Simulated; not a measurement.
# YTl: changes ranked by their effect on the pressure

```xyz
2
Lattice="3.7776 0.0000 0.0000 0.0000 3.7776 0.0000 0.0000 0.0000 3.7776" Properties=species:S:1:pos:R:3 pbc="T T T"
Y     1.8888    1.8888    1.8888
Tl    0.0000    0.0000    0.0000
```

Atoms are numbered in the order listed.

Structure from Materials Project entry mp-11575 (possibly hypothetical), not relaxed further.

Theory: DFT, r2SCAN, all-electron LAPW, scalar-relativistic.

Sampling and basis: a Γ-centred 11×11×11 k mesh, Fermi–Dirac smearing of 0.08 eV, basis error target 0.5 meV/atom, no spin polarisation.

Spin–orbit coupling is off unless a change turns it on.

In this reference run the pressure is 0.1 GPa (positive in compression). Each change below is made alone, on the same k mesh, with fractional coordinates held unless an atom is moved; x, y and z are the Cartesian axes.

Order the changes by the shift of the pressure, most negative first.
A. volume scaled by 1.03
B. volume scaled by 0.97
C. equal xy, yz and zx engineering shear strains of -3 %
D. functional pbesol
E. functional lda
F. no relativity

E (-4.2 GPa), D (-2.1 GPa), A (-1.7 GPa), C (+0.3 GPa), B (+2.0 GPa), F (+4.5 GPa).

Timing: 7 timed runs behind this (inputs of 2 atoms) took 26 to 71 s of wall time each (median 34 s), on one thread (processor not recorded). The program was a development build.
